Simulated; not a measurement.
LaSb:

```
La Sb
1.0
     0.00000    3.24500    3.24500
     3.24500    0.00000    3.24500
     3.24500    3.24500    0.00000
La Sb
1 1
Direct
  0.00000 0.00000 0.00000
  0.50000 0.50000 0.50000
```

Base run:

```yaml
Program: an electronic-structure code
Functional: r2SCAN50
Potentials_or_basis: built-in PAW
Cutoff: 500 eV
Density_cutoff: 2000 eV
k_mesh: 4 × 4 × 4
Occupations: fermi-dirac, width 0.05 eV
Spin: no spin polarisation
```

Its results: band gap on the k mesh 1.23 eV, indirect (least direct gap 2.20 eV).

The run is repeated on the same cell with these changes: functional from r2SCAN50 to HSE03; cutoff from 500 eV to 420 eV; density cutoff from 2000 eV to 1680 eV. What comes out?

Band gap on the k mesh none (metal or under the smearing width).

Caveats: some runs use coarse meshes; the magnetic or orbital state may not be the lowest; spin-orbit coupling is left out, which moves the levels of the heavy elements (some runs).

Not every run made on this cell is shown here.

Wall times with 2 atoms in the input: HSE03 band structure, 1.9 min on 2 threads of Intel Xeon Platinum 8488C (Sapphire Rapids); r2SCAN50 band structure, 4 min on 2 threads of AMD EPYC 7R43 (Zen 3). This isn't a like-for-like benchmark. The hosts were shared, and the program was a development build.
